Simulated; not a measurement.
Level of theory: DFT PBE, scalar-relativistic, plane waves, PAW. Settings: cutoff 420 eV, Γ-centred meshes spaced at most about 0.3 Å⁻¹, and about 0.25 Å⁻¹ or finer for metals (2π included), Gaussian smearing. No spin polarisation.

Temperature and zero-point effects are left out.

Two forms of Ta₂N were relaxed alike.

A.

```yaml
crystal:
  lattice:
    - [3.10114, 0.00000, 0.00000]
    - [-1.55057, 2.68567, 0.00000]
    - [0.00000, 0.00000, 4.88189]
  atoms:
    - { symbol: Ta, position: [0.66667, 0.33333, 0.74491] }
    - { symbol: Ta, position: [0.33333, 0.66667, 0.25510] }
    - { symbol: N, position: [0.00000, 0.00000, 0.00000] }
```

B.

```yaml
crystal:
  lattice:
    - [5.31413, 0.00000, 0.00000]
    - [-2.65707, 4.60218, 0.00000]
    - [0.00000, 0.00000, 4.95549]
  atoms:
    - { symbol: Ta, position: [0.66690, 0.66690, 0.75301] }
    - { symbol: Ta, position: [0.00000, 0.33310, 0.75301] }
    - { symbol: Ta, position: [0.33310, 0.00000, 0.75301] }
    - { symbol: Ta, position: [0.33310, 0.33310, 0.24699] }
    - { symbol: Ta, position: [0.00000, 0.66690, 0.24699] }
    - { symbol: Ta, position: [0.66690, 0.00000, 0.24699] }
    - { symbol: N, position: [0.66667, 0.33333, 0.50000] }
    - { symbol: N, position: [0.33333, 0.66667, 0.50000] }
    - { symbol: N, position: [0.00000, 0.00000, 0.00000] }
```

Question: Which is lower in energy, and by how much?

Answer: B is lower, by 113 meV/atom. A has the anti-cadmium iodide type, space group P-3m1 (No. 164), 13.6 Å³/atom and no gap on its mesh; B has space group P-31m (No. 162), 13.5 Å³/atom and no gap. Counting N atoms around Ta (those within 1.25 times the shortest such distance or 1.15 times the sum of covalent radii), A and B both have Ta 3. Origin: A, reached from a Materials Project cell, among other starts; B, reached from a Materials Project cell.

These runs have no spin–orbit coupling, which can matter for Ta. A magnetic state wasn't ruled out in cells without spin, among them P-3m1, P-31m.
